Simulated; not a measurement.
## InAs: the effect of functional

InAs:

```xyz
2
Lattice="0.0000 2.8384 2.8384 2.8384 0.0000 2.8384 2.8384 2.8384 0.0000" Properties=species:S:1:pos:R:3 pbc="T T T"
In    2.8384    2.8384    2.8384
As    0.0000    0.0000    0.0000
```

Measurements of this composition are mostly on another form, of space group No. 216.

The cell isn't the ideal one: volume scaled by 0.96.

Alike in all runs:

* Program: an electronic-structure code
* Task: single point
* Potentials or basis: all-electron LAPW, scalar-relativistic
* Basis error allowed: 0.001 eV/atom
* k mesh: 8 × 8 × 8
* Occupations: fermi-dirac, width 0.05 eV
* Spin: no spin polarisation

```csv
functional,cutoff,pressure (GPa)
LDA,230 eV (chosen from the basis error),-2.7
PBEsol,229 eV (chosen from the basis error),-0.8
r2SCAN,229 eV (chosen from the basis error),?
```

Question: What does the run with functional r2SCAN give?

Answer: Pressure 0.2 GPa.

Time and hardware: 3 timed runs behind this (inputs of 2 atoms) needed 10 to 22 s of wall time each, on one thread of AMD EPYC 7R43 (Zen 3). The hosts were shared with other jobs. The program was a development build.
